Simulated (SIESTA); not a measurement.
Crystal: NbRu.

```
CELL_PARAMETERS angstrom
2.32893 -1.63712 0.00000
2.32893 1.63712 0.00000
-0.01449 0.00000 4.23709
ATOMIC_POSITIONS crystal
Ru 0.50000 0.50000 0.50000
Nb 0.00000 0.00000 0.00000
```

The cell comes from a database or a generator and needn't be the stable form of this composition.

```yaml
Program: SIESTA 5.4.2
Task: single point
Functional: PBEsol
Potentials_or_basis: PseudoDojo 0.4 standard (PBEsol files)
Basis: DZP (energy shift 0.003 Ry; two zetas on semicore shells)
Grid_cutoff: 800 Ry
Energy_shift: 0.003 Ry
k_mesh: 10 × 10 × 6
Occupations: fermi-dirac, width 0.05 eV
Spin: no spin polarisation
```

On this cell: pressure -7.8 GPa; largest force under 0.003 eV/Å; band gap on the k mesh none (metal or under the smearing width).

The same run follows on a disturbed copy (atoms moved at random, drawn with an rms of 0.05 Å):

```
CELL_PARAMETERS angstrom
2.32893 -1.63712 0.00000
2.32893 1.63712 0.00000
-0.01449 0.00000 4.23709
ATOMIC_POSITIONS crystal
Ru 0.50748 0.51114 0.50781
Nb 0.00556 0.99385 0.01102
```

**Question.** What changes?

**Answer.** The energy (extrapolated to zero smearing) moves by +2.5 meV/atom; pressure -7.7 GPa; largest force 0.217 eV/Å; band gap on the k mesh none (metal or under the smearing width).

Forces in eV/Å, atoms in the order of the input:
```
Ru  -0.128 -0.100  0.144
Nb   0.128  0.100 -0.143
```

Stress tensor (GPa, compression positive):
```
-9.13 -0.03  0.18
-0.03 -7.04 -0.04
 0.18 -0.04 -6.93
```

Caveats: the basis of atomic orbitals isn't converged, which shifts pressures, moduli and gaps.

Cost: of two timed runs behind this (PBEsol single point; inputs of 2 atoms), the shorter took 92 s of wall time and the longer 94 s, on one thread of Arm Neoverse V2. Launch command of the longer: `siesta < NbRu.fdf > NbRu.out 2>&1`. The hosts were shared with other jobs, which can slow a run.
